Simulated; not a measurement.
## TlInTe2: a prediction, then the measurements

Computed with an electronic-structure code, DFT PBE+D3(BJ), scalar-relativistic, plane waves, PAW.

Settings: cutoff 420 eV, Γ-centred mesh 8×8×8 on the computed 8-atom cell, Gaussian smearing of 0.02 eV; no spin polarisation.

Relaxed structure, symmetry kept:

```cif
data_structure
_symmetry_space_group_name_H-M 'P 1'
_symmetry_Int_Tables_number 1
_cell_length_a 6.9713
_cell_length_b 6.9713
_cell_length_c 6.9713
_cell_angle_alpha 105.415
_cell_angle_beta 105.415
_cell_angle_gamma 117.930
_cell_volume 256.49
loop_
_atom_site_label
_atom_site_type_symbol
_atom_site_fract_x
_atom_site_fract_y
_atom_site_fract_z
_atom_site_occupancy
Tl1 Tl 0.25000 0.25000 0.00000 1
Tl2 Tl 0.75000 0.75000 0.00000 1
In1 In 0.75000 0.25000 0.50000 1
In2 In 0.25000 0.75000 0.50000 1
Te1 Te 0.68443 0.18443 0.86885 1
Te2 Te 0.18443 0.31557 0.50000 1
Te3 Te 0.31557 0.81557 0.13115 1
Te4 Te 0.81557 0.68443 0.50000 1
```

```
Space group                                                                                                                                 : I4/mcm (No. 140)
Volume per atom                                                                                                                             : 32.06 Å³
Kohn–Sham band gap                                                                                                                          : 0.23 eV, indirect from M to (0.133, 0.130, 0.367)
Löwdin character of the top 1 eV of the valence band                                                                                        : Te 5p 82 %, Tl 6s 10 %
Löwdin character of the lowest 1 eV of the conduction band                                                                                  : Te 5p 35 %, In 5s 30 %, Tl 6p 20 %
Electron masses at the edge by Cartesian direction of the standard setting (m_e; degenerate bands sorted by energy; no spin-orbit coupling) : x: 0.19; y: 0.19; z: 0.12
Hole masses at the edge by Cartesian direction of the standard setting (m_e; degenerate bands sorted by energy; no spin-orbit coupling)     : x: 0.24; y: 0.24; z: 1.3
Bader charges (e)                                                                                                                           : Tl (2 in the cell) 0.43, In (2 in the cell) 0.72, Te (4 in the cell) -0.58
```

Spin-orbit coupling is left out, which matters for the bands of heavy elements.

**Measured values to compare with.**

From “Origin of superconductivity and giant phonon softening in TlInTe2 under pressure”, 2020, arxiv:2003.09804, for a powder of TlInTe2: lattice constant a 8.4798 Å; lattice constant c 7.18894 Å.

Against the measured lattice constant a of TlInTe2, 8.4798 Å (powder; quoted in the paper above), the calculated 8.448 Å is off by -0.4 %. Measured lattice constant c of TlInTe2: 7.18894 Å (powder; quoted in the paper above). This calculation gives 7.188 Å (0.0 %). The calculation is for 0 K without zero-point motion.

Cost: 11 runs of about 35 core-minutes in all, on Arm Neoverse V2 (shared hosts).